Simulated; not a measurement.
# Na2Te: energies, forces and stress near the listed structure

A set of self-consistent runs on Na2Te under further strains and shifts, swapped elements, to map its energy surface near the listed cell.

The COD entry's cell or inner coordinates are ideal or old and differ from later refinements, so a difference from it is no clean test against experiment.

Method: DFT PBE, scalar-relativistic, plane waves, PAW.

1 further run of the same task is left out (set aside as unsound or not needed).

**1. The starting structure**

It takes space group Fm-3m (No. 225, cubic). The conventional cell has a = 7.314 Å, b = 7.314 Å, c = 7.314 Å, α = 90.00°, β = 90.00°, γ = 90.00°. Na (site symmetry -43m) has 4 Te at 3.17 Å as nearest neighbours. Around Te (site symmetry m-3m) lie 8 Na at 3.17 Å.

As a file:

```
Na Te
1.0
     0.00000    3.65700    3.65700
     3.65700    0.00000    3.65700
     3.65700    3.65700    0.00000
Na Te
2 1
Direct
  0.25000 0.25000 0.25000
  0.75000 0.75000 0.75000
  0.00000 0.00000 0.00000
```

The structure comes from the Crystallography Open Database.

**2. A change within a subgroup**

What differs from the listed cell: strain xx, yy, zz, yz, xz, xy = -3.9, -2.7, +5.7, +0.0, -3.4, +0.0 %; atoms moved by 0.10 Å root mean square, at most 0.13 Å.

File input.yaml:

```yaml
crystal:
  lattice:
    - [-0.12367974, 3.55939467, 3.86676552]
    - [3.39219663, 0.0, 3.74308578]
    - [3.51587637, 3.55939467, -0.12367974]
  atoms:
    - { symbol: Na, position: [0.2675912893, 0.2324087107, 0.2675912893] }
    - { symbol: Na, position: [0.7342536676, 0.7657463324, 0.7342536676] }
    - { symbol: Te, position: [-0.0018449569, 0.0018449569, -0.0018449569] }
basis:
  ecutwfc: 420
kpoints:
  mp_grid: { grid: [6, 6, 6] }
hamiltonian:
  xc: pbe
scf:
  occupations: { method: gaussian, width: 0.02 }
output:
  forces: true
  stress: true
  eigenvalues: true
  write_density: true
  write_potential: true
  elf: true
  volumetric_format: npy
```

On the command line:

```
$ dft run input.yaml --threads 1 --pin off --max-ram 1331MiB --backend cpu --events-out ev --progress --plain --runs-dir out
```

The log of the run:

```text
Warning: RAYON_NUM_THREADS=1 ignored (pool sized by the plan → 1); use --threads N
Engine: dft, x86_64-unknown-linux-gnu
Pseudopotentials: kind: paw
Pseudopotential: Na, paw, valence charge 9, recommended cutoff 420 eV (normal), Na.paw
Pseudopotential: Te, paw, valence charge 16, recommended cutoff 420 eV (normal), Te.paw
Functional definition: PBE
  parameter kappa = 0.804
  parameter beta = 0.06672455060314922
  exchange = pbe_x(kappa = kappa, mu = beta*pi^2/3)
  correlation = pbe_c(beta = beta)
Crystal: 3 atoms, lattice volume = 96.672 Å³
Basis set: ecut = 420 eV, 1881 PW (Γ), exchange–correlation on 72×72×72 points (8 copies of the dense FFT grid, shifted against one another)
Bands: 21, of which v1, the nominal top of the filled ones, is band 17 counted from 1 (16 counted from 0)
Symmetry: 2 space group operations
Space group: C2 (ITA 5), of the structure as read, at distance tolerance 4.6e-5 Å
k-points: 68 of 216 (time reversal used)
Non-local potential: Na, projectors of the file, l = 0: 3, l = 1: 2, l = 2: 1
Non-local potential: Te, projectors of the file, l = 0: 2, l = 1: 2, l = 2: 2, l = 3: 2
PAW form: soft (Blöchl's): semilocal exchange-correlation on the pseudo side does not see the compensation charge
PAW one-centre angular grid: Na, 110 points (default); XC on 64 Gauss nodes
PAW one-centre angular grid: Te, 590 points (default); XC on 64 Gauss nodes
Initial density: superposition of atomic densities (neutral atoms: chi_scale 0, normalization atom), corrected by the library's trained network
Initial wavefunctions: pseudopotential atomic-orbital guess
Functional: x = pbe(κ = 0.804, μ = 0.2195149727645171), c = pbe(β = 0.06672455060314922)
SCF iter   1: F=—  HF=-9955.543880 eV  |F-HF|=—  |Δ(HF+E_count)|=         —  Δρ=7.43e-4  dr2=1.16e-3  ethr=1.77e-3  ⟨swp⟩=6.3  Hψ=6888  notcnv=0
preconditioner: auto → none  [insulator: Δε(μ)=1.837 eV  Ē_g=8.062 eV  σ=0.020 eV  W_gap=1.00  n_scr=14 (ndim 8)  ℏωp=10.7 eV  f_vac=0.157  D(μ)=0.00/eV (n_scr^D=0)  ε∞_Penn≈2.8]
SCF iter   2: F=—  HF=-9955.542265 eV  |F-HF|=—  |Δ(HF+E_count)|=   1.61e-3  Δρ=3.02e-4  dr2=9.18e-5  ethr=3.42e-6  ⟨swp⟩=2.2  Hψ=3394  notcnv=0
SCF iter   3: F=—  HF=-9955.542244 eV  |F-HF|=—  |Δ(HF+E_count)|=   2.10e-5  Δρ=1.02e-4  dr2=1.04e-5  ethr=2.70e-7  ⟨swp⟩=3.0  Hψ=2639  notcnv=0
SCF iter   4: F=—  HF=-9955.542249 eV  |F-HF|=—  |Δ(HF+E_count)|=   4.80e-6  Δρ=4.08e-5  dr2=1.84e-6  ethr=3.06e-8  ⟨swp⟩=2.9  Hψ=2447  notcnv=0
iter 5 did not close the SCF: its close was put off for the readings that it lacked (scf_convergence_deferred on its scf_iter line)
SCF iter   5: F=-9955.542251 eV  HF=-9955.542251 eV  |F-HF|=1.86e-8  |Δ(HF+E_count)|=   2.24e-6  Δρ=5.89e-6  dr2=5.52e-8  ethr=5.41e-9  ⟨swp⟩=2.0  Hψ=1700  notcnv=0
SCF iter   6: F=-9955.542251 eV  HF=-9955.542251 eV  |F-HF|=3.26e-9  |Δ(HF+E_count)|=   1.10e-8  Δρ=1.29e-6  dr2=1.65e-9  ethr=1.62e-10  ⟨swp⟩=6.7  Hψ=8760  notcnv=0
SCF 1 converged in 6 iterations: F = -9955.542251 eV  dr2 = 1.65e-9
SCF converged after 6 iterations
Free energy (F): -9955.542251 eV
Harris-Foulkes:  -9955.542251 eV  (|F-HF|=3.26e-9)
Internal energy: -9955.542251 eV  (E = F + TS)
E sigma→0 (E₀):  -9955.542251 eV
Fermi energy:    3.923629 eV
--- Per-component energies (eV) ---
  E_band       = -753.025970
  E_kinetic    = 422.749275
  E_local      = -4326.929413  (includes V_loc(G=0)·N_el)
  E_nonlocal   = -79.398904
  E_hartree    = 1948.361619
  E_xc         = -202.907711
  E_vxc        = -205.225800  (∫ρ·V_xc dr)
  E_paw        = -5189.393575  (= ΣΔE_a)
  E_vpaw       = -460.945620  (= ΣTr[D̂ρ^β])
  E_aug_tail   = -0.000291  (compensation charges beyond the density's cutoff)
  E_ewald      = -2528.023250
  E_smearing   = -0.000000  (= −TS)
  E_closure    = 0.000000  (closes the sum)
  Σ components = -9955.542251   (vs F -9955.542251, Δ=0.00e0)
--- Forces (eV/Å), atoms counted from 1 ---
  atom   1  Na     0.00000000    -0.19086158     0.00000000
  atom   2  Na     0.00000000     0.14884421    -0.00000000
  atom   3  Te     0.00000000     0.04201879     0.00000000
  max |Σ_I F_I| component: 1.42e-6 eV/Å
--- Stress (GPa, compression-positive) ---
        0.978450      -0.000000       0.485861
       -0.000000       0.932170      -0.000000
        0.485861      -0.000000      -1.064218
  P = ⅓ Tr σ = 0.2821 GPa (2.821 kbar)
--- Band table (eV; the first three rows and the last of 68) ---
  k-point 0: bands = ["-48.2875", "-48.2814", "-31.7661", "-31.7648", "-31.7565", "-31.7461", "-31.7405", "-20.2296", "-20.2269", "-20.1994", "-20.1962", "-20.1922", "-20.1855", "-6.3275", "2.6550", "2.8988", "2.9990", "4.8482", "8.3144", "8.5934", "8.9166"]
  k-point 1: bands = ["-48.2874", "-48.2815", "-31.7661", "-31.7648", "-31.7565", "-31.7460", "-31.7405", "-20.2287", "-20.2253", "-20.2011", "-20.1976", "-20.1922", "-20.1858", "-6.2760", "2.0959", "2.7648", "2.9453", "5.5910", "8.2055", "8.6718", "8.9925"]
  k-point 2: bands = ["-48.2872", "-48.2817", "-31.7660", "-31.7647", "-31.7565", "-31.7460", "-31.7405", "-20.2265", "-20.2209", "-20.2061", "-20.2006", "-20.1922", "-20.1865", "-6.1679", "1.2914", "2.6501", "2.8816", "6.2777", "8.2670", "8.6193", "8.9198"]
  k-point 67: bands = ["-48.2873", "-48.2816", "-31.7660", "-31.7647", "-31.7565", "-31.7460", "-31.7404", "-20.2319", "-20.2292", "-20.2038", "-20.1961", "-20.1948", "-20.1792", "-6.0541", "0.9956", "2.4274", "2.4297", "5.9600", "7.2939", "9.9635", "11.1557"]
```

Run time: 60 s. Hardware: 1 thread of an x86-64 CPU, shared host; peak memory 0.45 GiB.

The maps below are laid out on this run's own conventional cell (a, b, c = 7.036, 7.119, 5.052 Å).

Density in a lattice plane of the grid's cell (edges 7.12 and 5.05 Å, at 0.000 of the third edge), which holds Na and Te.

Values in e/Å³, 8 rows by 12 columns:
```
 3.56  0.97  0.27  0.07  0.02  0.01  0.01  0.01  0.02  0.06  0.25  0.89
 0.32  0.24  0.11  0.05  0.02  0.01  0.01  0.01  0.02  0.05  0.11  0.23
 0.07  0.06  0.15  1.82  0.39  0.03  0.02  0.03  0.43  1.80  0.14  0.06
 0.03  0.03  0.78 19.58  5.48  0.06  0.02  0.07  5.97 19.29  0.69  0.03
 0.07  0.06  0.14  1.84  0.40  0.03  0.02  0.03  0.42  1.77  0.14  0.06
 0.32  0.24  0.11  0.05  0.02  0.01  0.01  0.01  0.02  0.05  0.11  0.23
 3.56  0.97  0.26  0.07  0.02  0.01  0.01  0.01  0.02  0.06  0.25  0.89
17.56  4.36  0.39  0.08  0.02  0.01  0.00  0.01  0.02  0.08  0.36  3.79
```
Columns run along the first of these edges and rows up along the second, over one cell in 12 and 8 even steps from the bottom left corner. Atoms in the plane (fractional): Na at (0.73, 0.50), Na at (0.27, 0.50), Te at (0.00, 0.00).

ELF in the same plane.

Values, 8 rows by 12 columns:
```
0.26 0.48 0.75 0.60 0.12 0.02 0.01 0.02 0.11 0.58 0.76 0.50
0.71 0.76 0.45 0.05 0.01 0.02 0.03 0.02 0.01 0.04 0.44 0.76
0.51 0.22 0.08 0.56 0.41 0.01 0.05 0.01 0.43 0.56 0.08 0.22
0.07 0.02 0.54 0.21 0.60 0.03 0.04 0.03 0.59 0.22 0.52 0.02
0.51 0.22 0.09 0.56 0.42 0.01 0.05 0.01 0.43 0.56 0.07 0.22
0.71 0.76 0.45 0.05 0.01 0.02 0.03 0.02 0.01 0.04 0.44 0.76
0.26 0.49 0.75 0.60 0.12 0.02 0.01 0.02 0.11 0.58 0.76 0.50
0.38 0.20 0.66 0.67 0.21 0.02 0.01 0.02 0.19 0.66 0.67 0.23
```
Columns run along the first of these edges and rows up along the second, over one cell in 12 and 8 even steps from the bottom left corner. Atoms in the plane (fractional): Na at (0.73, 0.50), Na at (0.27, 0.50), Te at (0.00, 0.00).

Both are smooth fields of the valence electrons: close to the nuclei they are not physical.

Outside the cores ELF peaks at 0.77 on the Te–Na line, 1.4 Å from Te; 0.77 beside Te, off the lines to its neighbours, 1.4 Å from Te.

Sizes of the forces (eV/Å): Na1 0.19, Na2 0.15, Te3 0.04.

**3. One element swapped, cell strained: Te → Se, first probe**

The change: Se takes all sites of Te, and lengths are scaled by 0.977 as a first guess of the size; strain xx, yy, zz, yz, xz, xy = -2.0, -2.0, -2.0, +0.0, +0.0, +0.0 %.

File input.yaml:

```yaml
crystal:
  lattice:
    - [0.0, 3.500578501, 3.500578501]
    - [3.500578501, 0.0, 3.500578501]
    - [3.500578501, 3.500578501, 0.0]
  atoms:
    - { symbol: Na, position: [0.25, 0.25, 0.25] }
    - { symbol: Na, position: [0.75, 0.75, 0.75] }
    - { symbol: Se, position: [0.0, 0.0, 0.0] }
basis:
  ecutwfc: 420
kpoints:
  mp_grid: { grid: [4, 4, 4] }
hamiltonian:
  xc: pbe
scf:
  occupations: { method: gaussian, width: 0.1 }
output:
  forces: true
  stress: true
  eigenvalues: true
```

On the command line:

```
$ dft run input.yaml --threads 1 --pin off --max-ram 1331MiB --backend cpu --events-out ev --progress --plain --runs-dir out
```

The log of the run, shortened:

```text
Warning: RAYON_NUM_THREADS=1 ignored (pool sized by the plan → 1); use --threads N
[...]
[... 2 set-up lines as earlier in the session ...]
Pseudopotential: Se, paw, valence charge 16, recommended cutoff 420 eV (normal), Se.paw
[... 1 set-up line as earlier in the session ...]
[...]
Crystal: 3 atoms, lattice volume = 85.793 Å³
Basis set: ecut = 420 eV, 1687 PW (Γ), exchange–correlation on 72×72×72 points (8 copies of the dense FFT grid, shifted against one another)
Bands: 21, of which v1, the nominal top of the filled ones, is band 17 counted from 1 (16 counted from 0)
Symmetry: 48 space group operations
Space group: Fm-3m (ITA 225), of the structure as read, at distance tolerance 4.4e-5 Å
k-points: 8 of 64
[...]
SCF iter   1: F=—  HF=-8445.101165 eV  |F-HF|=—  |Δ(HF+E_count)|=         —  Δρ=3.73e-4  dr2=1.10e-4  ethr=1.77e-3  ⟨swp⟩=5.2  Hψ=689  notcnv=0
[...]
SCF iter   7: F=-8445.100099 eV  HF=-8445.100099 eV  |F-HF|=2.82e-8  |Δ(HF+E_count)|=   1.64e-5  Δρ=5.14e-6  dr2=4.40e-8  ethr=2.94e-10  ⟨swp⟩=4.1  Hψ=794  notcnv=0
[...]
SCF converged after 7 iterations
Free energy (F): -8445.100099 eV
[...]
E sigma→0 (E₀):  -8445.100099 eV
Fermi energy:    3.083696 eV
[...]
--- Forces (eV/Å), atoms counted from 1 ---
  atom   1  Na     0.00000000     0.00000000    -0.00000000
  atom   2  Na     0.00000000    -0.00000000     0.00000000
  atom   3  Se     0.00000000     0.00000000     0.00000000
[...]
--- Stress (GPa, compression-positive) ---
       -1.359231       0.000000       0.000000
        0.000000      -1.359231      -0.000000
        0.000000      -0.000000      -1.359231
  P = ⅓ Tr σ = -1.3592 GPa (-13.592 kbar)
--- Band table (eV; the first three rows and the last of 8) ---
  k-point 0: bands = ["-48.6387", "-48.6341", "-43.0136", "-43.0136", "-43.0136", "-43.0116", "-43.0116", "-20.5698", "-20.5698", "-20.5698", "-20.5419", "-20.5419", "-20.5419", "-8.3098", "2.1610", "2.1610", "2.1610", "4.0005", "8.9336", "8.9336", "8.9336"]
[...]
```

It took 6.7 s on 1 thread of an x86-64 CPU, shared host; peak memory 0.34 GiB.

**4. One element swapped, cell strained: Te → Se**

Changes to input.yaml since step 3:

```diff
@@ -12,3 +12,3 @@
 kpoints:
-  mp_grid: { grid: [4, 4, 4] }
+  mp_grid: { grid: [8, 8, 8] }
 hamiltonian:
@@ -16,3 +16,3 @@
 scf:
-  occupations: { method: gaussian, width: 0.1 }
+  occupations: { method: gaussian, width: 0.02 }
 output:
```

On the command line:

```
$ dft run input.yaml --threads 1 --pin off --max-ram 1331MiB --backend cpu --events-out ev --progress --plain --runs-dir out
```

The log of the run, shortened:

```text
Warning: RAYON_NUM_THREADS=1 ignored (pool sized by the plan → 1); use --threads N
[...]
[... 4 set-up lines as earlier in the session ...]
[...]
Crystal: 3 atoms, lattice volume = 85.793 Å³
Basis set: ecut = 420 eV, 1687 PW (Γ), exchange–correlation on 72×72×72 points (8 copies of the dense FFT grid, shifted against one another)
Bands: 21, of which v1, the nominal top of the filled ones, is band 17 counted from 1 (16 counted from 0)
[... 2 set-up lines as earlier in the session ...]
k-points: 29 of 512
[...]
SCF iter   1: F=—  HF=-8445.106471 eV  |F-HF|=—  |Δ(HF+E_count)|=         —  Δρ=3.26e-4  dr2=7.77e-5  ethr=1.77e-3  ⟨swp⟩=6.1  Hψ=2579  notcnv=0
[...]
SCF iter   7: F=-8445.105360 eV  HF=-8445.105360 eV  |F-HF|=5.65e-8  |Δ(HF+E_count)|=   1.06e-6  Δρ=6.57e-6  dr2=6.79e-8  ethr=2.94e-10  ⟨swp⟩=3.0  Hψ=2436  notcnv=0
[...]
SCF converged after 7 iterations
Free energy (F): -8445.105360 eV
[...]
E sigma→0 (E₀):  -8445.105360 eV
Fermi energy:    3.075741 eV
[...]
--- Forces (eV/Å), atoms counted from 1 ---
  atom   1  Na     0.00000000    -0.00000000    -0.00000000
  atom   2  Na     0.00000000    -0.00000000    -0.00000000
  atom   3  Se     0.00000000     0.00000000     0.00000000
[...]
--- Stress (GPa, compression-positive) ---
       -1.370782       0.000000       0.000000
        0.000000      -1.370782       0.000000
        0.000000      -0.000000      -1.370782
  P = ⅓ Tr σ = -1.3708 GPa (-13.708 kbar)
--- Band table (eV; the first three rows and the last of 29) ---
  k-point 0: bands = ["-48.6362", "-48.6316", "-43.0259", "-43.0259", "-43.0259", "-43.0239", "-43.0239", "-20.5673", "-20.5673", "-20.5673", "-20.5394", "-20.5394", "-20.5394", "-8.3186", "2.1541", "2.1541", "2.1541", "3.9971", "8.9313", "8.9313", "8.9313"]
[...]
```

It took 9.5 s on 1 thread of an x86-64 CPU, shared host; peak memory 0.38 GiB.

(Continued in part 2 of 2.)
